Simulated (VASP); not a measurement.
Wanted: the native input for a VASP 6.6.1 run.

```
Task                   : single point
Functional             : PBEsol
Potentials or basis    : VASP PAW PBE potentials, release 64 (Si, N, O)
Cutoff                 : 520 eV
k mesh                 : 6 × 6 × 6
Occupations            : gaussian, width 0.02 eV
Spin                   : no spin polarisation
Further INCAR settings : ALGO = Normal; EDIFF = 1e-07
```

The structure of Si2N2O lies in POSCAR:

```
Si2N2O
1.0
    4.4640200000     -2.7596800000      0.0000000000
    4.4640200000      2.7596800000      0.0000000000
    0.0000000000      0.0000000000      4.8669700000
Si N O
4 4 2
Direct
    0.0260900000      0.3274600000      0.2710200000
    0.9739100000      0.6725400000      0.7710200000
    0.3274600000      0.0260900000      0.7710200000
    0.6725400000      0.9739100000      0.2710200000
    0.0944900000      0.3425100000      0.6160400000
    0.9055100000      0.6574900000      0.1160400000
    0.3425100000      0.0944900000      0.1160400000
    0.6574900000      0.9055100000      0.6160400000
    0.7890900000      0.2109100000      0.2186000000
    0.2109100000      0.7890900000      0.7186000000
```

The cell comes from a database or a generator and needn't be the stable form of this composition.

One way to write it, as run:

INCAR

```
SYSTEM = Si2N2O
PREC = Accurate ; ENCUT = 520
EDIFF = 1E-7 ; ISMEAR = 0
SIGMA = 0.02 ; LREAL = .False.
LASPH = .True. ; NELM = 80
ALGO = Normal ; ISIF = 2
LWAVE = .False. ; LCHARG = .False.
GGA = PS
```

KPOINTS

```
Automatic mesh
0
Gamma
  6 6 6
  0 0 0
```

Potentials or basis: VASP PAW PBE potentials, release 64 (Si, N, O).

Command:

```bash
$ cat potpaw_PBE.64/Si/POTCAR potpaw_PBE.64/N/POTCAR potpaw_PBE.64/O/POTCAR > POTCAR
$ mpirun -np 1 vasp_std > vasp.out
```

It gave:

```
Pressure               : 0.1 GPa
Largest force          : 0.007 eV/Å
Band gap on the k mesh : 4.94 eV, direct
```

Caveat: the PAW data sets were made with another functional, which shifts forces and pressure a little.

Wall time 75 s on 1 thread of Intel(R) Xeon(R) 6975P-C (Granite Rapids), on a shared host, peak memory 0.31 GiB.
